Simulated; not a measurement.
**Energy landscape near a CaTl₃ structure**

Computed with an electronic-structure code, DFT PBEsol, scalar-relativistic, plane waves, PAW.

Settings: cutoff 420 eV, Γ-centred mesh 10×10×10 on the computed 4-atom cell, Gaussian smearing of 0.10 eV; no spin polarisation.

Reference cell:

```
Ca Tl
1.0
     4.79400    0.00000    0.00000
     0.00000    4.79400    0.00000
     0.00000    0.00000    4.79400
Ca Tl
1 3
Direct
  0.00000 0.00000 0.00000
  0.00000 0.50000 0.50000
  0.50000 0.00000 0.50000
  0.50000 0.50000 0.00000
```

Each variant moves atoms of this cell by the vectors given, if any (Å), and then applies a symmetric strain (tensor components, Cartesian axes). The reference cell isn't relaxed at this level. Energies are per atom at zero smearing, counted from the reference cell. Pressure is positive in compression.

1. strain (xx yy zz yz xz xy, %) -3.79 -3.79 -3.79 0.00 0.00 0.00
2. strain (xx yy zz yz xz xy, %) 4.59 4.59 4.59 0.00 0.00 0.00
3. strain (xx yy zz yz xz xy, %) -0.54 -0.54 -0.54 0.00 0.00 0.00
4. strain (xx yy zz yz xz xy, %) 1.77 1.77 1.77 0.00 0.00 0.00
5. strain (xx yy zz yz xz xy, %) 1.84 1.84 1.84 0.00 0.00 0.00
6. strain (xx yy zz yz xz xy, %) 2.11 2.11 2.11 0.00 0.00 0.00
7. strain (xx yy zz yz xz xy, %) -0.09 -0.09 -0.09 0.00 0.00 0.00
8. strain (xx yy zz yz xz xy, %) -3.43 -3.43 -3.43 0.00 0.00 0.00
9. strain (xx yy zz yz xz xy, %) 1.84 1.84 1.84 0.00 0.00 0.00
10. strain (xx yy zz yz xz xy, %) -1.11 -1.11 -1.11 0.00 0.00 0.00

The reference cell has pressure -0.75 GPa, largest force 0.000 eV/Å and gap none (metal).

Q: Order the variants by energy, lowest first.

A: 3 (-1.3 meV/atom), 10 (-0.9 meV/atom), 7 (-0.3 meV/atom), 4 (15.1 meV/atom), 5 (15.9 meV/atom), 9 (16.0 meV/atom), 6 (19.7 meV/atom), 8 (23.7 meV/atom), 1 (31.3 meV/atom), 2 (66.1 meV/atom). Neighbours within 1 meV/atom are level.

Q: Order them by pressure, highest first.

A: 1 (4.75 GPa), 8 (4.07 GPa), 10 (0.53 GPa), 3 (-0.16 GPa), 7 (-0.66 GPa), 4 (-2.35 GPa), 5 (-2.40 GPa), 9 (-2.41 GPa), 6 (-2.61 GPa), 2 (-4.04 GPa).

Spin-orbit coupling is left out, which matters for the bands of heavy elements.

Cost: 11 timed runs behind this (PBEsol single point; inputs of 4 atoms) needed 3.4 to 5 s of wall time each (median 4.3 s), on one thread (processor not recorded). The program was a development build.
